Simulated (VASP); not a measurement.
The system is CuTe.

```
CELL_PARAMETERS angstrom
3.15500 0.00000 0.00000
0.00000 4.09200 0.00000
0.00000 0.00000 6.95600
ATOMIC_POSITIONS crystal
Cu 0.00000 0.50000 0.45270
Cu 0.50000 0.00000 0.54730
Te 0.00000 0.00000 0.22130
Te 0.50000 0.50000 0.77870
```

| Quantity | Value |
| --- | --- |
| Program | VASP 6.6.1 |
| Task | relaxation of cell and atoms |
| Functional | PBEsol |
| Dispersion | D3(BJ) |
| Potentials or basis | VASP PAW PBE potentials, release 64 (Cu, Te) |
| Cutoff | 520 eV |
| k mesh | 10 × 8 × 6 |
| Occupations | gaussian, width 0.02 eV |
| Spin | collinear spin, ferromagnetic start |
| Starting moments | [1, 1, 0, 0] μB |

At the start: pressure -5.5 GPa; volume 22.45 Å³/atom.

Question: Where does the relaxation end?

Answer: Over 35 steps the energy falls by 45.9 meV/atom and the volume is 19.93 Å³/atom (-11.2 %); space group Pmmn (No. 59, to 0.05 Å); moment 0.00 μB per cell.

The path:
```tsv
step	energy change (eV)	largest force (eV/Å)	pressure (GPa)	volume (Å³)
1	0.0000	0.3012	-5.55	89.80
2	-0.0614	1.1186	4.64	80.07
3	-0.1193	0.4732	-0.16	83.82
4	-0.1409	0.3748	-0.12	83.03
5	-0.1729	0.0640	0.13	80.68
6	-0.1731	0.0300	0.18	80.45
7	-0.1785	0.0171	-0.32	80.63
8	-0.1798	0.0559	-0.66	80.76
9	-0.1819	0.0453	0.13	79.99
10	-0.1820	0.0365	0.05	80.06
11	-0.1826	0.0442	0.04	80.00
12	-0.1828	0.0567	0.01	79.95
13	-0.1828	0.0592	0.01	79.93
14	-0.1832	0.0447	-0.04	79.93
15	-0.1835	0.0281	-0.19	79.91
16	-0.1837	0.0040	0.05	79.68
17	-0.1837	0.0022	0.00	79.71
18	-0.1837	0.0027	0.01	79.72
19	-0.1836	0.0154	-0.09	79.82
20	-0.1837	0.0037	-0.02	79.72
21	-0.1837	0.0021	0.00	79.72
22	-0.1837	0.0025	0.02	79.71
23	-0.1837	0.0032	0.02	79.73
24	-0.1837	0.0070	-0.06	79.79
25	-0.1837	0.0036	-0.02	79.75
26	-0.1837	0.0033	0.00	79.74
27	-0.1837	0.0033	-0.02	79.74
28	-0.1837	0.0032	-0.02	79.74
29	-0.1837	0.0031	0.06	79.74
30	-0.1837	0.0034	-0.03	79.74
31	-0.1837	0.0025	0.00	79.71
32	-0.1837	0.0024	0.01	79.71
33	-0.1837	0.0029	0.03	79.71
34	-0.1837	0.0029	0.03	79.71
35	-0.1837	0.0020	0.01	79.73
```

Final structure:
```
CELL_PARAMETERS angstrom
3.10286 0.00000 0.00000
0.00000 3.93060 0.00000
0.00000 0.00000 6.53764
ATOMIC_POSITIONS crystal
Cu 0.00000 0.50000 0.45696
Cu 0.50000 0.00000 0.54304
Te 0.00000 0.00000 0.20583
Te 0.50000 0.50000 0.79417
```

Caveat: the PAW data sets were made with another functional, which shifts forces and pressure a little; the volume moved by -11 % from the deposited cell, more than functionals usually miss.

The PBEsol+D3(BJ) cell relaxation behind this (4 atoms in its input) took 56 min on one MPI rank of Intel Xeon 6975P-C (Granite Rapids). Launch command: `mpirun -np 1 vasp_std > vasp.out`. The host was shared with other jobs.
